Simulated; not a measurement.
Runs of the program on MnSe. It takes space group Fm-3m (No. 225, cubic). The conventional cell has a = 5.469 Å, b = 5.469 Å, c = 5.469 Å, α = 90.00°, β = 90.00°, γ = 90.00°. Se (site symmetry m-3m) has 6 Mn at 2.73 Å as nearest neighbours. Around Mn (site symmetry m-3m) lie 6 Se at 2.73 Å. The cell is a database's computed one.

| task | level | U | fixed moment (μB) | k mesh | points for each segment of the path | hubbard projectors | double counting | gap on the mesh (eV) | pressure (GPa) | moment (μB) |
| --- | --- | --- | --- | --- | --- | --- | --- | --- | --- | --- |
| single point | PBE | - | 5.0 | 7 × 7 × 7 | - | - | - | - | 0.4 | 5.00 |
| band structure | LDA | - | - | 8 × 8 × 8 | 14 | - | - | none | (a) | (c) |
| single point | PBE | - | 4.0 | 7 × 7 × 7 | - | - | - | - | (b) | 4.00 |
| band structure | LDA+U | Mn d U = 5 eV | - | 8 × 8 × 8 | 14 | ortho-atomic (the default) | fll (the default) | 0.18 | -1.6 | 5.00 |
| single point | PBE | - | 1.0 | 7 × 7 × 7 | - | - | - | - | -12.8 | 1.00 |

Alike in all rows: potentials or basis built-in PAW; spin collinear, ferromagnetic start; cell as given; cutoff (eV) 420; smearing fermi-dirac 0.05 eV.

Problem. Fill in the values left out.

Solution. (a) -9.2; (b) -7.6; (c) 4.66.

Caveats: a cell with one magnetic atom can't hold antiferromagnetic order, which such compounds often take; the total moment is fixed, so each spin has its own Fermi level (some runs); the thresholds are loose for stress (some runs); the PAW data sets come from PBE, with cores solved anew for the run's functional, which leaves a small shift of forces and pressure (some runs); semilocal functionals often make such compounds metallic where correlation or magnetic order opens a gap, which also shifts bond lengths (some runs); the magnetic or orbital state may not be the lowest (some runs).

A k mesh can miss the band edges, and the runs leave out spin-orbit coupling on Se.

A gap of «none» marks a metal or a gap under the smearing width.

Wall time of the runs with 2 atoms in the input: PBE single point (3 runs), 1.8 to 2.9 s each; LDA+U band structure, 6.7 s; LDA band structure, 7 s. They ran on 2 threads of Arm Neoverse V1. Launch command: `dft run input.yaml --threads 2 --pin off --max-ram 5632MiB --backend cpu --events-out ev --progress --plain --runs-dir out`. The times give a sense of scale, and aren't a controlled comparison. The hosts were shared, so the times are rough. The program was a development build.
